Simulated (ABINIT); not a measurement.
The system is PdRh.

```
Pd Rh
1.0
     1.37921    0.79629    4.49525
    -1.37921    0.79629    4.49525
     0.00000   -1.59258    4.49525
Pd Rh
1 1
Direct
  0.00000 0.00000 0.00000
  0.50000 0.50000 0.50000
```

The cell comes from a database or a generator and needn't be the stable form of this composition.

| Quantity | Value |
| --- | --- |
| Program | ABINIT 10.8.3 (patched build) |
| Task | single point |
| Functional | PBE |
| Potentials or basis | JTH PAW PBE v2.0 |
| Cutoff | 599 eV |
| k mesh | 11 × 11 × 11 |
| Occupations | fermi-dirac, width 0.05 eV |
| Spin | no spin polarisation |

On this cell: pressure -2.3 GPa; largest force under 0.003 eV/Å; band gap on the k mesh none (metal or under the smearing width).

The same run follows on a disturbed copy (atoms moved at random, drawn with an rms of 0.05 Å):

```
CELL_PARAMETERS angstrom
1.37921 0.79629 4.49525
-1.37921 0.79629 4.49525
0.00000 -1.59258 4.49525
ATOMIC_POSITIONS crystal
Pd 0.00684 0.99841 0.98994
Rh 0.51873 0.48801 0.49523
```

Question: What does the disturbed cell give?

Answer: The energy (extrapolated to zero smearing) moves by +2.9 meV/atom; pressure -2.2 GPa; largest force 0.301 eV/Å; band gap on the k mesh none (metal or under the smearing width).

Forces on the atoms (eV/Å):
```
Pd   0.088 -0.020  0.288
Rh  -0.088  0.020 -0.288
```

Stress tensor (GPa, compression positive):
```
-2.59 -0.06  0.11
-0.06 -2.62 -0.05
 0.11 -0.05 -1.31
```

Of two timed runs behind this (PBE single point; inputs of 2 atoms), the shorter needed 7.8 min of wall time and the longer 39 min, on one thread of Arm Neoverse V1. Launch command: `abinit run.abi > log 2>&1`. The hosts were shared, so the times are rough.
